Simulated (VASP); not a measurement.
Runs of VASP 6.6.1 on TiZn3. The structure is cubic, space group Pm-3m (No. 221). The conventional cell has a = 3.881 Å, b = 3.881 Å, c = 3.881 Å, α = 90.00°, β = 90.00°, γ = 90.00°. Zn (site symmetry 4/mmm) has 8 Zn at 2.74 Å and 4 Ti at 2.74 Å as nearest neighbours. Ti (site symmetry m-3m) has 12 Zn at 2.74 Å as nearest neighbours. The cell comes from a database or a generator and needn't be the stable form of this composition.

| task | level | potentials or basis | cell | cutoff (eV) | smearing | optimiser | k mesh for the DOS | other keys | gap on the mesh (eV) | pressure (GPa) |
| --- | --- | --- | --- | --- | --- | --- | --- | --- | --- | --- |
| band structure | optB86b-vdW | VASP PAW PBE potentials, release 64 (Zn, Ti_sv) | volume scaled by 0.92 | 520 | gaussian 0.05 eV | - | - | - | - | 11.8 |
| relaxation of cell and atoms | r2SCAN+D3(BJ) | VASP PAW PBE potentials, release 64 (Zn, Ti_sv) | relaxed from: volume scaled by 1.08 | 600 | methfessel-paxton 0.2 eV | LBFGS | - | - | none | 0.0 |
| single point | RPBE | VASP PAW PBE potentials, release 64 (Zn, Ti_pv) | as given | 520 | gaussian 0.05 eV | - | - | - | none | 7.2 |
| electric field gradients | PBE+D2 | VASP PAW PBE potentials, release 54 (Zn, Ti_sv) | as given | 520 | methfessel-paxton 0.1 eV | - | - | EDIFF = 1e-08 | none | 2.0 |
| core levels | revTPSS | VASP PAW PBE potentials, release 64 (Zn, Ti_pv) | as given | 520 | gaussian 0.05 eV | - | - | - | none | (a) |

Alike in all rows: no spin polarisation; k mesh 7 × 7 × 7.

Question: Estimate the missing entries.

Answer: (a) -4.5.

Caveats: the PAW data sets were made with another functional, which shifts forces and pressure a little (some runs); pairwise dispersion overbinds metals, which lowers pressure and volume (some runs); atom-pairwise D2, TS and ULG terms overbind metals (some runs).

A gap of «none» marks a metal or a gap under the smearing width.

The runs don't all hold the same shells in valence.

Cost: 5 timed runs behind this (inputs of 4 atoms) took 25 s to 5.7 min of wall time each (median 47 s), on one MPI rank of Intel Xeon 6975P-C (Granite Rapids). Of these: RPBE single point, 27 s; optB86b-vdW band structure, 47 s; r2SCAN+D3(BJ) cell relaxation, 5.7 min. Each time covers all that its run computed. The hosts were shared with other jobs, which can slow a run.
